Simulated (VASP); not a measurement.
Runs of VASP 6.6.1 on TaSe2. It takes space group P-3m1 (No. 164, trigonal). The conventional cell has a = 3.510 Å, b = 3.510 Å, c = 6.600 Å, α = 90.00°, β = 90.00°, γ = 120.00°. Around Ta (site symmetry -3m) lie 6 Se at 2.60 Å. Se (site symmetry 3m) is surrounded by 3 Ta at 2.60 Å. The cell is a database's computed one.

| task | level | potentials or basis | spin | U | cell | cutoff (eV) | smearing | optimiser | atoms held fixed (from 0) | other keys | gap on the mesh (eV) | pressure (GPa) | largest force (eV/Å) |
| --- | --- | --- | --- | --- | --- | --- | --- | --- | --- | --- | --- | --- | --- |
| electric field gradients | RPBE+D3+U | VASP PAW PBE potentials, release 54 (Ta_pv, Se) | off | Ta d U = 5 eV | cell strained at random at fixed volume | 520 | gaussian 0.05 eV | - | - | - | none | 5.2 | 0.88 |
| relaxation of cell and atoms | LDA | VASP PAW LDA potentials, release 64 (Ta_sv_GW, Se_GW) | off | - | relaxed from: volume scaled by 0.88 | 630 | gaussian 0.05 eV | BFGS | - | ISYM = 1; NELMDL = -8 | none | 0.0 | - |
| hyperfine couplings | r2SCAN | VASP PAW PBE potentials, release 64 (Ta_pv, Se) | collinear, random start | - | as given | 520 | fermi-dirac 0.05 eV | - | - | - | none | 0.1 | (a) |
| single point | PBE | VASP PAW PBE potentials, release 64 (Ta_pv, Se) | off | - | as given | 520 | gaussian 0.017 eV | - | - | - | none | 1.4 | 0.34 |
| relaxation of the atoms | rev-vdW-DF2 | VASP PAW PBE potentials, release 64 (Ta, Se) | off | - | atoms relaxed from: atoms moved at random, drawn with an rms of 0.1 Å | 500 | fermi-dirac 0.05 eV | - | [0] | - | none | -2.3 | - |
| single point | PBE | VASP PAW PBE potentials, release 64 (Ta_pv, Se) | off | - | as given | 520 | gaussian 0.019 eV | - | - | - | none | 1.4 | 0.34 |
| single point | PBE | VASP PAW PBE potentials, release 64 (Ta_pv, Se) | off | - | as given | 520 | gaussian 0.014 eV | - | - | - | none | 1.4 | 0.34 |
| single point | LDA | VASP PAW LDA potentials, release 64 (Ta, Se) | off | - | as given | 500 | gaussian 0.1 eV | - | - | - | none | -5.0 | 0.18 |

Alike in all rows: k mesh 9 × 9 × 4.

**Question.** Fill in the values left out.

**Answer.** (a) 0.04.

Caveats: the PAW data sets were made with another functional, which shifts forces and pressure a little (some runs); this functional lacks dispersion, which binds the layers, so the pressure and a relaxed spacing across them are unreliable (some runs); U without spin polarisation on a metal has little footing (some runs); pairwise dispersion overbinds metals, which lowers pressure and volume (some runs).

A k mesh can miss the band edges, and the runs leave out spin-orbit coupling on Se, Ta.

A gap of «none» marks a metal or a gap under the smearing width.

The runs don't all hold the same shells in valence.

Cost: 8 timed runs behind this (inputs of 3 atoms) needed 22 s to 12 min of wall time each (median 85 s), on one MPI rank of Intel Xeon 6975P-C (Granite Rapids) or Intel Xeon Platinum 8488C (Sapphire Rapids). For example: LDA single point, 33 s; PBE single point (3 runs), 22 to 44 s each; LDA cell relaxation, 10 min; rev-vdW-DF2 relaxation, 12 min. Launch command of the longest: `mpirun -np 1 vasp_std > vasp.out`. The times give a sense of scale, and aren't a controlled comparison. The hosts were shared with other jobs.
